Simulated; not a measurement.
YSb:

```
Sb Y
1.0
     0.00000    3.09500    3.09500
     3.09500    0.00000    3.09500
     3.09500    3.09500    0.00000
Sb Y
1 1
Direct
  0.00935 0.99174 0.99754
  0.50400 0.50411 0.49639
```

The cell isn't the ideal one: atoms moved at random.

* Program: an electronic-structure code
* Task: relaxation of the atoms
* Functional: r2SCAN
* Potentials or basis: all-electron LAPW, scalar-relativistic
* Basis error allowed: 0.003 eV/atom
* k mesh: 6 × 6 × 6
* Occupations: fermi-dirac, width 0.05 eV
* Spin: no spin polarisation
* Hubbard terms: Y d U = 3 eV

At the start: volume 29.65 Å³/atom.

Where does the relaxation end?

Over 4 steps the energy falls by 2.8 meV/atom; space group Fm-3m (No. 225, to 0.05 Å).

Step by step:
```csv
step,energy change (eV),largest force (eV/Å)
1,0.0000,0.2451
2,-0.0021,0.1947
3,-0.0056,0.0005
4,-0.0056,0.0001
```

Final structure:
```
CELL_PARAMETERS angstrom
0.00000 3.09500 3.09500
3.09500 0.00000 3.09500
3.09500 3.09500 0.00000
ATOMIC_POSITIONS crystal
Sb 0.00667 0.99793 0.99696
Y 0.50667 0.49793 0.49696
```

Caveat: U is the effective U less J, on atomic orbitals that reach past the spheres; the U is typed as a test and isn't derived for this compound.

The r2SCAN+U relaxation behind this (2 atoms in its input) took 88 s of wall time on one thread of Intel Xeon 6975P-C (Granite Rapids), with a peak memory of 0.61 GiB. Launch command: `dft run input.yaml --threads 1 --pin off --max-ram 2560MiB --backend cpu --events-out ev --progress --plain --runs-dir out`. The host was shared, so the time is rough. The program was a development build.
